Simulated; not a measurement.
# Na2Te: computed properties

The calculation used an electronic-structure code, DFT PBE, scalar-relativistic, plane waves, PAW.

Cutoff 420 eV; k points 6×6×6 on the computed 3-atom cell (Γ-centred); Gaussian smearing, width 0.02 eV; no spin polarisation.

The structure is relaxed at this level of theory with its symmetry kept. Whether it is the stable form of this composition wasn't checked.

It takes space group Fm-3m (No. 225, cubic). Conventional cell: a = 7.332 Å, b = 7.332 Å, c = 7.332 Å, α = 90.00°, β = 90.00°, γ = 90.00°. Na (site symmetry -43m) is surrounded by 4 Te at 3.17 Å. Around Te (site symmetry m-3m) lie 8 Na at 3.17 Å.

```json
{
 "Volume per atom": "221.6 bohr³",
 "Formation energy from the elements' standard states (uncorrected)": "-0.940 eV/atom",
 "Kohn–Sham band gap": "2.03 eV, direct at Γ",
 "Löwdin character of the top 1 eV of the valence band": "Te 5p 94 %",
 "Löwdin character of the lowest 1 eV of the conduction band": "Na 3s 63 %, Te 5s 21 %, Te 5p 15 %",
 "Electron masses at the edge by Cartesian direction of the standard setting (m_e; degenerate bands sorted by energy; no spin-orbit coupling)": "x: 0.21; y: 0.21; z: 0.21",
 "Hole masses at the edge by Cartesian direction of the standard setting (m_e; degenerate bands sorted by energy; no spin-orbit coupling)": "x: 1.6, 1.6, 0.29; y: 1.6, 1.6, 0.29; z: 1.6, 1.6, 0.29",
 "Bulk modulus": "19.1 GPa",
 "Its pressure derivative": "4.3",
 "Electronic dielectric constant xx, yy, zz of the standard setting (independent particles)": "4.8, 4.8, 4.8",
 "Bader charges (e)": "Na (2 in the cell) 0.80, Te (1 in the cell) -1.60"
}
```

Spin-orbit coupling is left out, which matters for the bands of heavy elements.

Time and hardware: 14 of the runs behind this took 1.5 to 23 s of wall time each (median 2.2 s), on one thread of Arm Neoverse V2 (where recorded). Of these: PBE single point (8 runs), 1.5 to 19 s each; PBE cell relaxation, 7.4 s. Launch command of the longest: `dft run input.yaml --threads 1 --pin off --max-ram 2560MiB --backend cpu --events-out ev --progress --plain --runs-dir out`. The times give a sense of scale, and aren't a controlled comparison. Some hosts were shared, so the times are rough. The program was a development build.
